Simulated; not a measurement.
## AlGaAs₂: opening a crack plane

AlGaAs₂, R3m, a = 4.012 Å, c = 19.651 Å. The structure is a Materials Project entry; whether it is the stable form wasn't checked. The program: r2SCAN, PAW, 500 eV, Γ-centred 8×8×2 mesh on 12 atoms, Gaussian smearing 0.05 eV; no spin polarisation. One cut on (00-1) per cell of 12 atoms is opened rigidly by x, between planes of Ga and As that stand 2.46 Å apart; y is the energy per area (13.938 Å², 1 eV/Å² = 16.02 J/m²).

| x (Å) | y (J/m²) |
| --- | --- |
| 0.00 | 0.000 |
| 0.50 | 0.579 |
| 1.00 | 1.416 |
| 2.00 | ? |
| 3.00 | 2.872 |
| 6.00 | 2.979 |

Problem. Fit the universal binding curve y = W[1 − (1 + x/l) e^(−x/l)] to the other rows, give the peak stress, and predict the missing value.

Solution. Least squares gives W = 3.00 J/m² and l = 0.624 Å. The stress dy/dx peaks at x = l with W/(e l) = 17.7 GPa, for rigid faces. At x = 2.00: x/l = 3.205, y = 2.488 J/m². The run gave 2.497 J/m², so the fit is 0.009 J/m² too low, within the rms miss on the fitted rows (0.013 J/m²). Note that the gap is closed there and open in the run one row up.

Cost: 6 runs of about 6.7 core-minutes in all, on Intel Xeon 6975P-C (Granite Rapids) (shared hosts).